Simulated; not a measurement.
**Does relaxation matter for the field gradients of AlP with Sb replacing P?**

Start: a supercell of AlP (zinc blende type, F-43m) built from a structure deposited in the COD (the entry's cell lengths or inner coordinates differ somewhat from later room-temperature determinations), with all atoms left at the host's positions.

Space group F-43m (No. 216); a = 16.3530 Å.

```
site  Wyckoff  site symmetry       x       y       z
 Al1      16e            .3m  0.4167  0.0833  0.4167
 Al3      24g           2.mm  0.7500  0.0833  0.7500
 Al5      48h            ..m  0.7500  0.9167  0.5833
Al14       4d           -43m  0.7500  0.7500  0.7500
Al18      16e            .3m  0.0833  0.5833  0.9167
  Sb       4a           -43m  0.5000  0.0000  0.5000
 P29      48h            ..m  0.6667  0.0000  0.6667
 P32      16e            .3m  0.8333  0.8333  0.6667
 P36      16e            .3m  0.1667  0.6667  0.8333
 P42      24f           2.mm  0.0000  0.6667  0.0000
```

One atom of each set is listed; the run and its k-mesh use a cell of 54 atoms with edges of 11.56, 11.56, 11.56 Å.

All values are calculated (DFT, PBE, plane waves and PAW, scalar-relativistic, 420 eV cutoff, Γ-centred 2×2×2 k-points, Fermi–Dirac smearing 0.01 eV), not measured.

The largest force at the start is 3.0 eV/Å. Relaxing the ions at fixed cell moves them by 0.188 Å at most (atom 2, Al) and 0.054 Å rms.

```tsv
site	moved (Å)	first shell before	first shell after	V_zz before (10²¹ V/m²)	η before
Al1	0.188	1 Sb at 2.36 Å, 3 P at 2.36 Å	3 P at 2.34 Å, 1 Sb at 2.55 Å	-1.29	0.00
Al3	0.001	4 P at 2.36 Å	4 P at 2.34–2.36 Å	-0.016	0.48
Al5	0.006	4 P at 2.36 Å	4 P at 2.36 Å	-0.009	0.52
Al18	0.003	4 P at 2.36 Å	4 P at 2.36 Å	-0.005	0.00
Sb	0.000	4 Al at 2.36 Å	4 Al at 2.55 Å	0.00	–
P29	0.037	4 Al at 2.36 Å	4 Al at 2.34–2.36 Å	-0.14	0.38
P32	0.000	4 Al at 2.36 Å	4 Al at 2.36 Å	-0.013	0.00
P36	0.003	4 Al at 2.36 Å	4 Al at 2.36 Å	<0.005	–
```

(1) What are V_zz and η after the relaxation?

## Answers

(1) 

| site | V_zz after | η after | change of V_zz |
| --- | --- | --- | --- |
| Al1 | 0.31 | 0.00 | +1.60 |
| Al3 | 0.33 | 0.32 | – |
| Al5 | 0.087 | 0.78 | +0.10 |
| Al18 | -0.032 | 0.00 | -0.03 |
| Sb | 0.00 | – | 0.00 |
| P29 | -1.06 | 0.29 | -0.92 |
| P32 | 0.066 | 0.00 | +0.08 |
| P36 | 0.081 | 0.00 | +0.08 |

The largest change of V_zz along a kept axis is on Al1, from -1.29 to 0.31. Small gradients that grow severalfold: P29 (-0.14 to -1.06). On P29 V_xx and V_yy change places (or their axes turn by over 50°), so the two values of η hide a larger change. V_zz changes sign on Al1 (same axis). On Al3 the largest principal value lies along another axis in the second run, so the two V_zz can't be compared directly. Other sites with |V_zz| of 0.02 or less aren't listed.

The defect repeats with the cell of 54 atoms, so it feels its images: sites between two images don't show the values beside a lone defect, and zeros or small values of η there can come from the images' arrangement. Without spin–orbit coupling (the program notes it for Sb) the gradients can shift by some per cent, and by up to a factor of two, as the program warns.
Before: The neighbours have not yet relaxed around the defect (largest force 3.0 eV/Å), so the values at and beside it are those of a strained start, not of the defect in a real crystal.
After: The relaxation keeps the site symmetry -43m of the start, so the impurity can't leave its site; a start off the site could end lower.

Time and hardware: of two timed runs behind this (inputs of 54 atoms), the shorter needed 20 s of wall time and the longer 49 s, on one thread of AMD EPYC 9R45 (Zen 5). Launch command: `dft run input.yaml --threads 1 --pin off --max-ram 3072MiB --backend cpu --events-out ev --progress --plain --runs-dir out`. The machines were shared, so the times are rough. The program was a development build.
